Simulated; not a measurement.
## How far is PAW off for LaB$_{2}$Ir$_{3}$?

```yaml
crystal:
  lattice:
    - [5.54300, 0.00000, 0.00000]
    - [-2.77150, 4.80038, 0.00000]
    - [0.00000, 0.00000, 3.11600]
  atoms:
    - { symbol: La, position: [0.00000, 0.00000, 0.00000] }
    - { symbol: B, position: [0.33333, 0.66667, 0.00000] }
    - { symbol: B, position: [0.66667, 0.33333, 0.00000] }
    - { symbol: Ir, position: [0.50000, 0.00000, 0.50000] }
    - { symbol: Ir, position: [0.50000, 0.50000, 0.50000] }
    - { symbol: Ir, position: [0.00000, 0.50000, 0.50000] }
```

Atoms are numbered in the order listed.

The conventional cell has a = 5.543 Å, b = 5.543 Å, c = 3.116 Å, α = 90.00°, β = 90.00°, γ = 120.00°. La (atom 1) is surrounded by 2 La at 3.12 Å and 12 Ir at 3.18 Å and 6 B at 3.20 Å. Around B (atom 2) lie 6 Ir at 2.23 Å. Ir (atom 4) is surrounded by 4 B at 2.23 Å.

The cell is COD entry 1510723, as deposited and not checked against the literature; nothing was relaxed.

No spin–orbit coupling, which matters for the heavy atoms here.

All numbers are computed: DFT, PBE, PAW with the program's default frozen-core files, scalar-relativistic; DFT, PBE, all-electron LAPW, scalar-relativistic.

For PAW: a Γ-centred 7×7×10 k mesh, Fermi–Dirac smearing of 0.05 eV, cutoff 420 eV, no spin polarisation. LAPW targets a basis error of 1 meV/atom. The runs share mesh, smearing and spin set-up. Plane-wave (PAW) pressures include the program's estimate of the Pulay term.

Stress and pressure are positive in compression.

Levels count from the Fermi level.

PAW results:

```csv
quantity,PAW
pressure (GPa),4.15
stress xx (GPa),3.95
stress zz (GPa),4.56
highest filled level at L (eV),-0.069
lowest empty level at L (eV),0.157
highest filled level at Γ (eV),-0.651
lowest empty level at Γ (eV),0.641
highest filled level at M (eV),-0.892
lowest empty level at M (eV),0.107
```

(1) What does all-electron LAPW give for the same quantities?

Results:

(1) 
```
                      quantity    LAPW
                pressure (GPa)    4.12
               stress xx (GPa)    3.93
               stress zz (GPa)    4.51
highest filled level at L (eV)  -0.068
  lowest empty level at L (eV)   0.155
highest filled level at Γ (eV)  -0.652
  lowest empty level at Γ (eV)   0.641
highest filled level at M (eV)  -0.895
  lowest empty level at M (eV)   0.107
```

Of two timed runs behind this (inputs of 6 atoms), the shorter needed 29 s of wall time and the longer 72 s, on 2 threads (processor not recorded). The program was a development build.
